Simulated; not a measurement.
# EuZn2P2 (P-3m1): notebook

One crystal, EuZn2P2, is run at these levels: PBE, r2SCAN+U; tasks: band structure, relaxation of cell and atoms.

Everything below comes from runs of the program. Logs are shortened: lines on timing, memory, paths and dates and some standing lists are left out, and cuts for length are marked.

## 1. The structure

It takes space group P-3m1 (No. 164, trigonal). Conventional cell: a = 4.064 Å, b = 4.064 Å, c = 6.911 Å, α = 90.00°, β = 90.00°, γ = 120.00°. Eu (site symmetry -3m) is surrounded by 6 P at 3.00 Å. Zn (site symmetry 3m) has 4 P at 2.44 to 2.51 Å as nearest neighbours. Around P (site symmetry 3m) lie 4 Zn at 2.44 to 2.51 Å.

The cell is a database's computed one.

## 2. Band structure, PBE, collinear spin, ferromagnetic start

File input.yaml:

```yaml
crystal:
  lattice:
    - [4.0641881185, 0.0, 0.0]
    - [-2.0320940593, 3.5196901564, 0.0]
    - [0.0, 0.0, 6.91072704]
  atoms:
    - { symbol: Eu, position: [0.0, 0.0, 0.0], spin: 7.0 }
    - { symbol: Zn, position: [0.3333333333, 0.6666666667, 0.63405857] }
    - { symbol: Zn, position: [0.6666666667, 0.3333333333, 0.36594143] }
    - { symbol: P, position: [0.3333333333, 0.6666666667, 0.27023382] }
    - { symbol: P, position: [0.6666666667, 0.3333333333, 0.72976618] }
hamiltonian:
  xc: pbe
  pseudopotentials: { kind: paw, partial_waves: polarizable }
magnetization:
  spin_polarized: true
kpoints:
  mp_grid: { grid: [8, 8, 4] }
  band_path:
    path:
      - [[0.0, 0.0, 0.0], [0.5, 0.0, 0.0], [0.3333333333, 0.3333333333, 0.0], [0.0, 0.0, 0.0], [0.0, 0.0, 0.5], [0.5, 0.0, 0.5], [0.3333333333, 0.3333333333, 0.5], [0.0, 0.0, 0.5]]
      - [[0.5, 0.0, 0.5], [0.5, 0.0, 0.0]]
      - [[0.3333333333, 0.3333333333, 0.0], [0.3333333333, 0.3333333333, 0.5]]
    npoints: 14
scf:
  occupations: { method: fermi_dirac, width: 0.05 }
  n_extra_bands: 12
output:
  forces: true
  stress: true
  eigenvalues: true
  fatbands: false
```

Potentials or basis: built-in PAW polarizable.

The run is started by

```sh
$ dft run input.yaml --threads 2 --pin off --max-ram 5120MiB --backend cpu --events-out ev --progress --plain --runs-dir out
```

Standard output:

```text
Warning: RAYON_NUM_THREADS=2 ignored (pool sized by the plan → 2); use --threads N
scf.n_extra_bands = 12 over 26 filled bands (N_el = 51.0): the run solves 38 bands
Engine: dft, x86_64-unknown-linux-gnu
Pseudopotentials: kind: paw
Pseudopotential: Eu, paw, valence charge 17, recommended cutoff 420 eV (normal), Eu.paw
Pseudopotential: Zn, paw, valence charge 12, recommended cutoff 420 eV (normal), Zn.paw
Pseudopotential: P, paw, valence charge 5, recommended cutoff 420 eV (normal), P.paw
Functional definition: PBE
  parameter kappa = 0.804
  parameter beta = 0.06672455060314922
  exchange = pbe_x(kappa = kappa, mu = beta*pi^2/3)
  correlation = pbe_c(beta = beta)
Crystal: 5 atoms, lattice volume = 98.856 Å³
Basis set: ecut = 420 eV, 1955 PW (Γ), exchange–correlation on 60×60×96 points (8 copies of the dense FFT grid, shifted against one another)
Bands: 38, of which v1, the nominal top of the filled ones, is band 26 counted from 1 (25 counted from 0)
Symmetry: 12 space group operations
Space group: P-3m1 (ITA 164), of the structure as read, at distance tolerance 4.6e-5 Å
Magnetic group: BNS 164.85 (UNI 1315), of the structure as read, at distance tolerance 4.6e-5 Å
k-points: 35 of 256
Non-local potential: Eu, projectors of the file, l = 0: 3, l = 1: 2, l = 2: 2, l = 3: 3
Non-local potential: Zn, projectors of the file, l = 0: 2, l = 1: 2, l = 2: 3, l = 3: 1
Non-local potential: P, projectors of the file, l = 0: 2, l = 1: 2, l = 2: 2
PAW form: soft (Blöchl's): semilocal exchange-correlation on the pseudo side does not see the compensation charge
PAW one-centre angular grid: Eu, 590 points (default); XC on 64 Gauss nodes
PAW one-centre angular grid: Zn, 590 points (default); XC on 64 Gauss nodes
PAW one-centre angular grid: P, 110 points (default); XC on 64 Gauss nodes
Initial density: superposition of atomic densities (chi_scale 0.1, normalization cell)
Starting moments: Σ|m| = 7 μB on 1 of 5 sites
Initial wavefunctions: pseudopotential atomic-orbital guess
Functional: x = pbe(κ = 0.804, μ = 0.2195149727645171), c = pbe(β = 0.06672455060314922)
Partial waves of P: polarizable
Partial waves of Zn: polarizable
Partial waves of Eu: polarizable
SCF iter   1: F=—  HF=-16920.101542 eV  |F-HF|=—  |Δ(HF+E_count)|=         —  Δρ=3.63e-2 (↑3.63e-2 ↓2.91e-2)  dr2=6.03e0  dr2_m=3.41e-1  M=6.956 μB ∫|m|=7.066 μB  β_m=0.30  ethr=3.10e-3  ⟨swp⟩=6.8  Hψ=12796  notcnv=0  defer=2
Mixer restart at iter 1: flushing history
preconditioner: auto → Kerker (q_TF=auto, 2.443 Å⁻¹)  [metal: Δε(μ)=0.028 eV  Ē_g=10.291 eV  σ=0.050 eV  W_gap=0.14  n_scr=22 (ndim 8)  ℏωp=26.1 eV  f_vac=0.000  D(μ)=3.61/eV (n_scr^D=34)]
spin=Collinear: Kerker preconditioning applied to the charge; magnetization (m = ρ↑ − ρ↓) channel mixes plain (no charge-response kernel on spin).
SCF iter   2: F=—  HF=-16919.660312 eV  |F-HF|=—  |Δ(HF+E_count)|=   4.41e-1  Δρ=2.23e-2 (↑2.23e-2 ↓1.78e-2)  dr2=2.69e0  dr2_m=1.49e-1  M=6.949 μB ∫|m|=7.064 μB  β_m=0.45  ethr=3.10e-3  ⟨swp⟩=2.6  Hψ=5470  notcnv=0  defer=242
SCF iter   3: F=—  HF=-16919.561183 eV  |F-HF|=—  |Δ(HF+E_count)|=   9.91e-2  Δρ=1.32e-2 (↑1.32e-2 ↓9.13e-3)  dr2=1.02e0  dr2_m=3.75e-2  M=6.977 μB ∫|m|=7.112 μB  β_m=0.48  ethr=3.10e-3  ⟨swp⟩=3.6  Hψ=5359  notcnv=0  defer=250
SCF iter   4: F=—  HF=-16919.603162 eV  |F-HF|=—  |Δ(HF+E_count)|=   4.20e-2  Δρ=5.82e-3 (↑5.82e-3 ↓3.21e-3)  dr2=1.66e-1  dr2_m=3.91e-3  M=6.995 μB ∫|m|=7.148 μB  β_m=0.73  ethr=1.99e-3  ⟨swp⟩=3.8  Hψ=5334  notcnv=0  defer=250
SCF iter   5: F=—  HF=-16919.647008 eV  |F-HF|=—  |Δ(HF+E_count)|=   4.38e-2  Δρ=3.27e-3 (↑3.27e-3 ↓1.74e-3)  dr2=1.81e-2  dr2_m=3.05e-3  M=6.997 μB ∫|m|=7.140 μB  β_m=0.65  ethr=3.25e-4  ⟨swp⟩=3.7  Hψ=6290  notcnv=0  defer=286
SCF iter   6: F=—  HF=-16919.633181 eV  |F-HF|=—  |Δ(HF+E_count)|=   1.38e-2  Δρ=9.60e-4 (↑9.60e-4 ↓9.37e-4)  dr2=7.67e-3  dr2_m=2.73e-5  M=6.998 μB ∫|m|=7.139 μB  β_m=0.83  ethr=3.55e-5  ⟨swp⟩=3.4  Hψ=5598  notcnv=0  defer=289
SCF iter   7: F=—  HF=-16919.633063 eV  |F-HF|=—  |Δ(HF+E_count)|=   1.18e-4  Δρ=1.07e-3 (↑1.07e-3 ↓5.62e-4)  dr2=1.78e-3  dr2_m=1.54e-4  M=6.997 μB ∫|m|=7.129 μB  β_m=0.91  ethr=1.50e-5  ⟨swp⟩=2.0  Hψ=4793  notcnv=0  defer=289
SCF iter   8: F=—  HF=-16919.633981 eV  |F-HF|=—  |Δ(HF+E_count)|=   9.18e-4  Δρ=2.64e-4 (↑2.64e-4 ↓1.41e-4)  dr2=2.37e-4  dr2_m=1.06e-5  M=6.996 μB ∫|m|=7.128 μB  β_m=0.96  ethr=3.49e-6  ⟨swp⟩=2.0  Hψ=4750  notcnv=0  defer=289
SCF iter   9: F=—  HF=-16919.634127 eV  |F-HF|=—  |Δ(HF+E_count)|=   1.45e-4  Δρ=1.54e-4 (↑1.54e-4 ↓9.09e-5)  dr2=6.71e-5  dr2_m=3.19e-6  M=6.996 μB ∫|m|=7.128 μB  β_m=0.98  ethr=4.66e-7  ⟨swp⟩=2.1  Hψ=4169  notcnv=0  defer=289
SCF iter  10: F=—  HF=-16919.633591 eV  |F-HF|=—  |Δ(HF+E_count)|=   5.35e-4  Δρ=3.04e-5 (↑3.04e-5 ↓2.62e-5)  dr2=3.58e-6  dr2_m=4.69e-8  M=6.996 μB ∫|m|=7.128 μB  β_m=0.99  ethr=1.32e-7  ⟨swp⟩=2.0  Hψ=4460  notcnv=0  defer=289
SCF iter  11: F=—  HF=-16919.633593 eV  |F-HF|=—  |Δ(HF+E_count)|=   1.85e-6  Δρ=8.95e-6 (↑8.95e-6 ↓7.77e-6)  dr2=5.31e-7  dr2_m=5.22e-9  M=6.996 μB ∫|m|=7.128 μB  β_m=0.99  ethr=7.02e-9  ⟨swp⟩=2.2  Hψ=4110  notcnv=0  defer=289
SCF iter  12: F=—  HF=-16919.633594 eV  |F-HF|=—  |Δ(HF+E_count)|=   3.22e-7  Δρ=2.85e-6 (↑2.76e-6 ↓2.85e-6)  dr2=3.64e-8  dr2_m=1.08e-10  M=6.996 μB ∫|m|=7.128 μB  β_m=1.00  ethr=1.04e-9  ⟨swp⟩=2.0  Hψ=4400  notcnv=0  defer=289
SCF iter  13: F=-16919.633594 eV  HF=-16919.633594 eV  |F-HF|=3.41e-9  |Δ(HF+E_count)|=   1.28e-8  Δρ=1.94e-6 (↑1.94e-6 ↓9.67e-7)  dr2=8.64e-9  dr2_m=7.70e-10  M=6.996 μB ∫|m|=7.128 μB  ethr=7.13e-11  ⟨swp⟩=11.2  Hψ=14697  notcnv=0
SCF 1 converged in 13 iterations: F = -16919.633594 eV  dr2 = 8.64e-9
NSCF: frozen V_eff on 129 k-points
SCF converged after 13 iterations
Magnetization: 6.9962 μB (28.9981 up, 22.0019 down)
Absolute magnetization: 7.1322 μB (∫|ρ↑−ρ↓|, with the PAW one-centre terms)
Spin contamination: 0.0215 ħ² per cell (⟨S²⟩ above its minimum at these occupations)
Per-site moments (μB) at R_I (Å): [(6.727084865848365, 1.2370514428456456), (0.004293168759726802, 1.0056321170945526), (0.004293168759726882, 1.0056321170945526), (-0.02283781983443151, 1.0056321170945526), (-0.02283781983443105, 1.0056321170945526)]
Free energy (F): -16919.633594 eV
Harris-Foulkes:  -16919.633594 eV  (|F-HF|=3.41e-9)
Internal energy: -16919.617941 eV  (E = F + TS)
E sigma→0 (E₀):  -16919.625767 eV
Entropy (-TS):   -0.015653 eV (-3.131 meV/atom)
Fermi energy:    10.457332 eV
--- Per-component energies (eV) ---
  E_band       = 96.137284
  E_kinetic    = 758.997720
  E_local      = -5615.510674  (includes V_loc(G=0)·N_el)
  E_nonlocal   = 1759.701042
  E_hartree    = 2323.853948
  E_xc         = -578.689342
  E_vxc        = -433.712615  (∫ρ·V_xc dr)
  E_paw        = -11176.086532  (= ΣΔE_a)
  E_vpaw       = -1021.043259  (= ΣTr[D̂ρ^β])
  E_aug_tail   = -0.000734  (compensation charges beyond the density's cutoff)
  E_ewald      = -4391.883370
  E_smearing   = -0.015653  (= −TS)
  E_closure    = 0.000000  (closes the sum)
  Σ components = -16919.633594   (vs F -16919.633594, Δ=0.00e0)
--- Forces (eV/Å), atoms counted from 1 ---
  atom   1  Eu    -0.00000000     0.00000000     0.00000000
  atom   2  Zn     0.00000000     0.00000000     0.03803197
  atom   3  Zn    -0.00000000    -0.00000000    -0.03803197
  atom   4  P     -0.00000000     0.00000000    -0.20216608
  atom   5  P     -0.00000000    -0.00000000     0.20216608
  max |Σ_I F_I| component: 5.55e-17 eV/Å
--- Stress (GPa, compression-positive) ---
        0.757385       0.000000      -0.000000
       -0.000000       0.757385       0.000000
       -0.000000       0.000000       0.017503
  P = ⅓ Tr σ = 0.5108 GPa (5.108 kbar)
--- Band table (eV; the first three rows and the last of 70) ---
  k-point 0 ↑: bands = ["-30.8697", "-9.7789", "-9.5555", "-9.5555", "-1.9518", "-0.5181", "2.4302", "2.4302", "2.4886", "2.4886", "2.7374", "2.7374", "2.8328", "2.8369", "2.9727", "2.9727", "4.5108", "8.2647", "8.2647", "9.2397", "9.3222", "9.3222", "9.9763", "10.1207", "10.1207", "10.2149", "10.3771", "10.6517", "10.6517", "11.0201", "11.1364", "11.6770", "12.1526", "12.1526", "12.9424", "12.9424", "14.3611", "14.3611"]
  k-point 1 ↑: bands = ["-30.8697", "-9.7803", "-9.5555", "-9.5555", "-1.8069", "-0.7294", "2.4249", "2.4249", "2.4938", "2.4938", "2.6495", "2.7414", "2.7414", "2.8557", "2.9682", "2.9682", "5.0902", "8.3956", "8.3956", "8.4429", "9.1509", "9.1509", "9.9402", "10.1240", "10.1240", "10.1866", "10.2149", "10.4695", "10.4695", "10.6710", "11.9086", "12.1910", "12.1910", "12.4255", "13.2846", "13.2846", "14.7117", "14.7117"]
  k-point 2 ↑: bands = ["-30.8697", "-9.7817", "-9.5555", "-9.5555", "-1.5725", "-1.0284", "2.4200", "2.4200", "2.4986", "2.4986", "2.5386", "2.7453", "2.7453", "2.8561", "2.9637", "2.9637", "5.8390", "7.5318", "8.7089", "8.7089", "8.7872", "8.7872", "9.9641", "10.1270", "10.1270", "10.1666", "10.2149", "10.3547", "10.3547", "10.5069", "12.1049", "12.1049", "12.1163", "13.4272", "14.0553", "14.0553", "14.7035", "14.7035"]
  k-point 34 ↓: bands = ["-27.8000", "-7.5865", "-7.4728", "-7.4256", "-0.5338", "-0.2883", "2.5920", "2.5969", "2.6123", "2.6540", "2.6753", "2.7499", "2.7508", "2.8971", "3.1084", "3.1546", "4.7247", "4.9051", "6.1429", "7.1251", "7.5751", "8.1287", "11.8081", "12.3687", "13.5079", "14.0094", "14.2747", "14.4442", "14.7785", "14.8042", "14.8611", "15.1504", "15.1787", "15.4692", "15.5727", "16.1024", "16.6728", "17.0250"]
```

It took 12 s on 2 threads of INTEL XEON PLATINUM 8581C at 2.30GHz (Emerald Rapids), shared host; peak memory 0.82 GiB.

Results:

* Free energy: -16919.6336 eV
* Pressure: 0.5 GPa
* Largest force: 0.202 eV/Å
* Band gap on the k mesh: none (metal or under the smearing width)
* Net moment: 7.00 μB per cell
* Absolute moment: 7.13 μB per cell
* Site moments: Eu +6.73; Zn +0.00; P -0.02 μB

Forces in eV/Å, atoms in the order of the input:
```
Eu   0.000  0.000  0.000
Zn   0.000  0.000  0.038
Zn   0.000  0.000 -0.038
P    0.000  0.000 -0.202
P    0.000  0.000  0.202
```

Stress tensor (GPa, compression positive):
```
0.76 0.00 0.00
0.00 0.76 0.00
0.00 0.00 0.02
```

Levels at the corners of the path, in eV from the Fermi level:
Spin up:
```tsv
point	band 26	band 27	band 28	band 29	band 30	band 31	band 32	band 33
Γ	-0.24	-0.08	0.19	0.19	0.56	0.68	1.22	1.70
M	-0.31	-0.31	-0.24	-0.22	-0.20	2.08	2.55	3.97
K	-0.32	-0.31	-0.31	-0.26	2.48	2.48	2.59	2.81
Γ	-0.24	-0.08	0.19	0.19	0.56	0.68	1.22	1.70
A	-0.29	-0.24	-0.10	-0.10	0.05	1.65	1.65	1.66
L	-0.31	-0.30	-0.21	-0.17	-0.09	1.29	1.79	2.31
H	-0.33	-0.29	-0.29	-0.26	1.32	1.32	3.31	4.09
A	-0.29	-0.24	-0.10	-0.10	0.05	1.65	1.65	1.66
L	-0.31	-0.30	-0.21	-0.17	-0.09	1.29	1.79	2.31
M	-0.31	-0.31	-0.24	-0.22	-0.20	2.08	2.55	3.97
K	-0.32	-0.31	-0.31	-0.26	2.48	2.48	2.59	2.81
H	-0.33	-0.29	-0.29	-0.26	1.32	1.32	3.31	4.09
```
Spin down:
| point | band 19 | band 20 | band 21 | band 22 | band 23 | band 24 | band 25 | band 26 |
| --- | --- | --- | --- | --- | --- | --- | --- | --- |
| Γ | -2.09 | -0.78 | -0.77 | -0.77 | 0.20 | 1.03 | 1.54 | 2.20 |
| M | -3.19 | -3.04 | -2.91 | -2.27 | 0.10 | 2.42 | 2.53 | 3.70 |
| K | -4.99 | -2.76 | -2.76 | -2.64 | 2.62 | 2.71 | 2.71 | 3.09 |
| Γ | -2.09 | -0.78 | -0.77 | -0.77 | 0.20 | 1.03 | 1.54 | 2.20 |
| A | -1.62 | -1.62 | -1.51 | -1.51 | 0.21 | 1.49 | 2.20 | 2.20 |
| L | -3.48 | -3.39 | -1.74 | -1.61 | 0.33 | 1.14 | 2.09 | 2.46 |
| H | -4.44 | -3.48 | -2.65 | -2.65 | 1.70 | 1.70 | 3.51 | 3.69 |
| A | -1.62 | -1.62 | -1.51 | -1.51 | 0.21 | 1.49 | 2.20 | 2.20 |
| L | -3.48 | -3.39 | -1.74 | -1.61 | 0.33 | 1.14 | 2.09 | 2.46 |
| M | -3.19 | -3.04 | -2.91 | -2.27 | 0.10 | 2.42 | 2.53 | 3.70 |
| K | -4.99 | -2.76 | -2.76 | -2.64 | 2.62 | 2.71 | 2.71 | 3.09 |
| H | -4.44 | -3.48 | -2.65 | -2.65 | 1.70 | 1.70 | 3.51 | 3.69 |

Caveat: spin-orbit coupling is left out, which moves the levels of the heavy elements; a cell with one magnetic atom can't hold antiferromagnetic order, which such compounds often take; without U or exact exchange the f levels are misplaced, which can close gaps and shift moments and volumes.

## 3. Relaxation of cell and atoms, r2SCAN+U, collinear spin, ferromagnetic start

File input.yaml:

```yaml
crystal:
  lattice:
    - [4.0641881185, 0.0, 0.0]
    - [-2.0320940593, 3.5196901564, 0.0]
    - [0.0, 0.0, 6.91072704]
  atoms:
    - { symbol: Eu, position: [0.0, 0.0, 0.0], spin: 7.0 }
    - { symbol: Zn, position: [0.3333333333, 0.6666666667, 0.63405857] }
    - { symbol: Zn, position: [0.6666666667, 0.3333333333, 0.36594143] }
    - { symbol: P, position: [0.3333333333, 0.6666666667, 0.27023382] }
    - { symbol: P, position: [0.6666666667, 0.3333333333, 0.72976618] }
hamiltonian:
  xc: r2scan
  pseudopotentials: { kind: paw }
  hubbard: { sites: [{ species: Eu, l: f, u_eff: 6.0 }] }
magnetization:
  spin_polarized: true
kpoints:
  mp_grid: { grid: [8, 8, 4] }
scf:
  occupations: { method: fermi_dirac, width: 0.05 }
output:
  forces: true
  stress: true
  write_density: true
  write_potential: true
  elf: true
  volumetric_format: npy
relax:
  f_tol: 0.01
  max_steps: 40
  cell: { stress_tol: 0.05 }
```

Potentials or basis: built-in PAW.

The run is started by

```sh
$ dft run input.yaml --threads 2 --pin off --max-ram 5120MiB --backend cpu --events-out ev --progress --plain --runs-dir out
```

Wall time 72 s (2 threads of INTEL XEON PLATINUM 8581C at 2.30GHz (Emerald Rapids), shared host); peak memory 0.98 GiB.

Results (log left out):

- Free energy: -16953.9603 eV
- Relaxed volume: 20.06 Å³/atom
- Relaxed cell: a = 4.066 Å, b = 4.066 Å, c = 7.004 Å, α = 90.00°, β = 90.00°, γ = 120.00°
- Space group after relaxing (to 0.05 Å): P-3m1 (No. 164)
- Energy gained by relaxing: 1.9 meV/atom
- Ionic steps: 6
- Pressure after relaxing: 0.0 GPa
- Largest force after relaxing: 0.009 eV/Å
- Band gap on the k mesh: 0.52 eV, indirect (least direct gap 1.01 eV)
- Net moment: 7.00 μB per cell
- Absolute moment: 7.21 μB per cell
- Site moments: Eu +6.90; Zn -0.01; P -0.03 μB

Forces on the atoms (eV/Å):
```
Eu   0.000  0.000  0.000
Zn   0.000  0.000 -0.009
Zn   0.000  0.000  0.009
P    0.000  0.000 -0.001
P    0.000  0.000  0.001
```

The path:
```tsv
step	energy change (eV)	largest force (eV/Å)	volume (Å³)
1	0.0000	0.1070	98.86
2	-0.0045	0.1425	101.09
3	-0.0091	0.0133	100.29
4	-0.0092	0.0091	100.29
5	-0.0097	0.0092	100.29
6	-0.0097	0.0092	100.29
```

Final structure:
```
Eu Zn P
1.0
     4.06628    0.00000    0.00000
    -2.03314    3.52150    0.00000
     0.00000    0.00000    7.00389
Eu Zn P
1 2 2
Direct
  0.00000 0.00000 0.00000
  0.33333 0.66667 0.63153
  0.66667 0.33333 0.36847
  0.33333 0.66667 0.27267
  0.66667 0.33333 0.72733
```

Levels at points of the mesh, in eV from the valence-band top:
Spin up:
```tsv
k point	band 27	band 28	band 29	band 30	band 31	band 32
(0.00, 0.00, 0.00)	-0.10	0.00	0.00	1.19	1.33	2.11
(0.00, 0.00, -0.50)	-1.16	-0.84	-0.84	0.83	2.45	2.54
(0.00, -0.50, 0.00)	-1.95	-1.91	-1.72	0.52	2.78	3.32
(0.00, -0.50, -0.50)	-1.99	-1.00	-0.94	0.58	1.92	2.61
```
Spin down:
```
             k point  band 19  band 20  band 21  band 22  band 23  band 24  band 25  band 26
  (0.00, 0.00, 0.00)    -1.67    -0.38    -0.32    -0.32     1.01     1.84     2.32     3.11
 (0.00, 0.00, -0.50)    -1.22    -1.22    -1.02    -1.02     0.95     2.39     3.09     3.09
 (0.00, -0.50, 0.00)    -2.86    -2.71    -2.50    -1.85     0.79     3.16     3.42     5.17
(0.00, -0.50, -0.50)    -3.19    -3.05    -1.33    -1.25     1.06     1.85     2.95     3.30
```

Eigenvalues of the final occupation matrices:
| site | spin | trace | eigenvalues |
| --- | --- | --- | --- |
| site 1 | 1 | 6.97 | 0.99 0.99 1.00 1.00 1.00 1.00 1.00 |
| site 1 | 2 | 0.01 | 0.00 0.00 0.00 0.00 0.00 0.00 0.00 |

Caveat: the magnetic or orbital state may not be the lowest; the plane-wave basis is chosen anew once the cell has moved, so the energies of steps on either side of that aren't comparable; spin-orbit coupling is left out, which moves the levels of the heavy elements; a cell with one magnetic atom can't hold antiferromagnetic order, which such compounds often take; the PAW data sets come from PBE, with cores solved anew for the run's functional, which leaves a small shift of forces and pressure. The state reached can hang on the start; a lower one may exist.
